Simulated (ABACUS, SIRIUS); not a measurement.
Given: the input of a run of SIRIUS 7.12.0 on PtS. Atoms were shifted at random by some hundredths of an Å from the given cell, which wasn't relaxed again for these runs. The cell comes from a database or a generator and needn't be the stable form of this composition.

Contents of sirius.json:

```json
{
  "control": {
    "processing_unit": "cpu",
    "verbosity": 2,
    "num_bands_to_print": 34,
    "print_forces": true,
    "print_stress": true
  },
  "parameters": {
    "electronic_structure_method": "pseudopotential",
    "xc_functionals": ["XC_GGA_X_PBE_SOL", "XC_GGA_C_PBE_SOL"],
    "gk_cutoff": 9.2,
    "pw_cutoff": 18.4,
    "ngridk": [8, 8, 5],
    "shiftk": [0, 0, 0],
    "smearing": "fermi_dirac",
    "smearing_width": 0.0018374661,
    "num_bands": 34,
    "num_mag_dims": 0,
    "num_dft_iter": 100,
    "energy_tol": 1e-08,
    "density_tol": 1e-06
  },
  "iterative_solver": {
    "type": "davidson",
    "min_tolerance": 1e-10
  },
  "mixer": {
    "type": "anderson",
    "beta": 0.7,
    "max_history": 8
  },
  "settings": {
    "tol_ne": 1e-10,
    "pseudo_grid_cutoff": 6.5
  },
  "unit_cell": {
    "lattice_vectors": [
      [6.603575622686, 0.0, 0.0],
      [0.0, 6.603575622686, 0.0],
      [0.0, 0.0, 11.558120349822]
    ],
    "atom_coordinate_units": "lattice",
    "atom_types": ["Pt", "S"],
    "atom_files": {
      "S": "S.json",
      "Pt": "Pt.json"
    },
    "atoms": {
      "Pt": [
        [0.03214, 0.514937, 0.003486],
        [0.494337, 0.00818, 0.500578]
      ],
      "S": [
        [0.001162, -0.016268, 0.252555],
        [-0.018884, -0.004422, 0.75215]
      ]
    }
  }
}
```

Potentials or basis: PseudoDojo 0.4.1 PBEsol standard (scalar relativistic).

Command:

```sh
$ upf_to_json S.upf
$ upf_to_json Pt.upf
$ OMP_NUM_THREADS=4 sirius.scf --input=sirius.json --output=out.json --task=0
```

Question: Set up the same calculation for ABACUS 3.10.1. Potentials or basis there: PseudoDojo NC SR 0.4.1 PBEsol standard, plane waves, cutoff 1143 eV.

Answer: As run (cutoffs and basis follow the program's own potentials, and thresholds, step limits or extra output files can differ):

INPUT

```
INPUT_PARAMETERS
suffix              PtS
calculation         scf
basis_type          pw
pseudo_dir          ./
symmetry            1
dft_functional      pbesol
ecutwfc             84
pseudo_rcut         7
nspin               1
nbands              29
ks_solver           dav
smearing_method     fd
smearing_sigma      0.00367493
scf_thr             1e-08
scf_nmax            100
mixing_type         broyden
mixing_beta         0.7
cal_force           1
cal_stress          1
kpar                4
```

File STRU:

```
ATOMIC_SPECIES
Pt 195.0840 Pt.upf
S 32.0600 S.upf

LATTICE_CONSTANT
1.8897261246

LATTICE_VECTORS
3.4944617300 0.0000000000 0.0000000000
0.0000000000 3.4944617300 0.0000000000
0.0000000000 0.0000000000 6.1162938900

ATOMIC_POSITIONS
Direct

Pt
0.0
2
0.0321400000 0.5149370000 0.0034860000 1 1 1
0.4943370000 0.0081800000 0.5005780000 1 1 1

S
0.0
2
0.0011620000 -0.0162680000 0.2525550000 1 1 1
-0.0188840000 -0.0044220000 0.7521500000 1 1 1
```

The input KPT:

```
K_POINTS
0
Gamma
8 8 5 0 0 0
```

Potentials or basis: PseudoDojo NC SR 0.4.1 PBEsol standard, plane waves.

The run is started by

```console
$ OMP_NUM_THREADS=1 mpirun -np 4 abacus > log
```

Both were run:

|  | SIRIUS | ABACUS |
| --- | --- | --- |
| Pressure | -2.6 GPa | -2.7 GPa |
| Largest force | 2.081 eV/Å | 2.077 eV/Å |

Pressure is positive in compression.

Wall time with 4 atoms in the input: PBEsol single point in ABACUS, 2.2 min on 4 MPI ranks of Intel Xeon Platinum 8488C (Sapphire Rapids). The hosts were shared, so the times are rough.
